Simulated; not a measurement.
# Zn3CdS4: where the heat goes in a short trajectory

Level of theory: DFT PBE, scalar-relativistic, plane waves, PAW. The runs took a 420 eV cutoff, a shifted (0.5, 0.5, 0.5 steps) 2×2×2 mesh and Fermi–Dirac smearing (0.039 eV). The mesh is coarse. No spin polarisation.

16 atoms start on the lattice sites below (V = 338.1 Å³, 1.01 times the source cell's; static pressure 1.26 GPa, largest force component 0.05 eV/Å) with velocities drawn for 450 K; Langevin thermostat aiming at the same temperature, fixed cell, 58 steps of 1.5 fs.

```
CELL_PARAMETERS angstrom
-5.52932 5.52932 0.00000
0.00000 5.52932 -5.52932
-5.52932 0.00000 -5.52932
ATOMIC_POSITIONS crystal
Zn 0.00000 0.50000 0.00000
Zn 0.50000 0.00000 0.50000
Zn 0.50000 0.50000 0.00000
Zn 0.00000 0.00000 0.50000
Zn 0.50000 0.00000 0.00000
Zn 0.00000 0.50000 0.50000
Cd 0.50000 0.50000 0.50000
Cd 0.00000 0.00000 0.00000
S 0.63134 0.63134 0.10598
S 0.13134 0.13134 0.60598
S 0.63134 0.10598 0.63134
S 0.13134 0.60598 0.13134
S 0.10598 0.63134 0.63134
S 0.60598 0.13134 0.13134
S 0.63134 0.63134 0.63134
S 0.13134 0.13134 0.13134
```

| t (fs) | T (K) | kinetic energy (meV/atom) | potential energy over the first frame (meV/atom) | P with the kinetic part (GPa) |
| --- | --- | --- | --- | --- |
| 0.0 | 422 | 54.5 | 0.0 | 1.53 |
| 6.0 | 481 | 62.2 | 3.8 | 1.68 |
| 12.0 | 535 | 69.2 | 14.7 | 1.95 |
| 18.0 | 356 | 46.0 | 27.7 | 2.10 |
| 24.0 | 362 | 46.8 | 37.3 | 2.28 |
| 30.0 | 390 | 50.4 | 39.1 | 2.32 |
| 36.0 | 426 | 55.0 | 34.4 | 2.22 |
| 42.0 | 482 | 62.3 | 29.5 | 2.11 |
| 48.0 | 495 | 64.0 | 26.5 | 2.00 |
| 54.0 | 433 | 56.0 | 26.8 | 1.90 |
| 60.0 | 447 | 57.8 | 26.4 | 1.87 |
| 66.0 | 410 | 53.0 | 28.1 | 1.86 |
| 72.0 | 346 | 44.7 | 28.9 | 1.82 |
| 78.0 | 474 | 61.2 | 32.3 | 1.95 |
| 84.0 | 529 | 68.3 | 34.5 | 2.02 |

T counts 3N degrees of freedom. Means over every step of the second half, not only the rows shown: T = 449 K, kinetic energy 58.1 meV/atom, potential energy 29.2 meV/atom, P = 1.93 GPa.

Q: Does the potential energy follow equipartition for harmonic vibrations?

A: In a harmonic crystal each vibration holds as much potential as kinetic energy on average; T is counted on all 3N degrees of freedom here, and the thermostat also drives the centre of mass, which has no potential energy, so the share is (N − 1)/N of the kinetic energy, 54.5 meV/atom. The run has 29.2, a ratio of 0.54. The deficit can mean that slow modes haven't yet taken up their share, that the thermostat is still feeding kinetic energy, or that the atoms found a lower arrangement than the start. So short a run gives a rough mean.

Q: Split the rise of pressure into the kinetic part and the rest. Can a thermal Grüneisen parameter be estimated?

A: The program counts the kinetic part as N k_B T/V = 0.29 GPa. The pressure lies 0.67 GPa over the static one in all, so the forces add 0.38 GPa. The potential energy lies far under its harmonic share, so slow or unstable modes may dominate and no γ is drawn.

Wall-clock times with 16 atoms in the input: PBE single point, 1.9 s; PBE dynamics run, 90 s. They ran on 4 threads (processor not recorded). Launch command: `dft run input.yaml --threads 4 --pin off --max-ram 5120MiB --backend cpu --events-out ev --progress --plain --runs-dir out`. The times give a sense of scale, and aren't a controlled comparison. The program was a development build.
